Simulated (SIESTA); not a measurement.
NiH2O2:

```
Ni O H
1.0
     3.12680    0.00000    0.00000
    -1.56340    2.70789    0.00000
     0.00000    0.00000    4.60600
Ni O H
1 2 2
Direct
  0.00000 0.00000 0.00000
  0.66667 0.33333 0.78470
  0.33333 0.66667 0.21530
  0.66667 0.33333 0.54630
  0.33333 0.66667 0.45370
```

Base run:

* Program: SIESTA 5.4.2
* Functional: LDA
* Potentials or basis: PseudoDojo 0.4 standard (LDA files)
* Basis: DZP (energy shift 0.003 Ry; two zetas on semicore shells)
* Grid cutoff: 800 Ry
* Energy shift: 0.003 Ry
* k mesh: 10 × 10 × 6
* Occupations: fermi-dirac, width 0.05 eV
* Spin: collinear spin, ferromagnetic start
* Starting moments: [1.0, 0.0, 0.0, 0.0, 0.0] μB

Its results: band gap on the k mesh 0.43 eV, indirect (least direct gap 0.81 eV); pressure -17.0 GPa; net moment 2.00 μB per cell; site moments Ni +1.55; O +0.22; H +0.01 μB; largest force 2.873 eV/Å.

Task: The run is repeated on the same cell with these changes: functional from LDA to PBEsol; potentials or basis from PseudoDojo 0.4 standard (LDA files) to PseudoDojo 0.4 standard (PBEsol files). What comes out?

Result: Band gap on the k mesh 0.74 eV, indirect (least direct gap 1.11 eV); pressure -12.1 GPa; net moment 2.00 μB per cell; site moments Ni +1.57; O +0.20; H +0.01 μB; largest force 3.147 eV/Å.

Caveats: short orbitals over semicore shells can move pressures by several GPa; the basis of atomic orbitals isn't converged, which shifts pressures, moduli and gaps; a cell with one magnetic atom can't hold antiferromagnetic order, which such compounds often take; forces of over 1 eV/Å show positions far from the minimum, so gaps and moduli don't describe the material at rest.

A k mesh can miss the band edges.

Wall time of the runs with 5 atoms in the input: PBEsol band structure, 2.1 min; LDA band structure, 2.2 min. They ran on one thread of Arm Neoverse V1. Launch command: `siesta < NiH2O2.fdf > NiH2O2.out 2>&1`. Each time covers all that its run computed. The hosts were shared with other jobs.
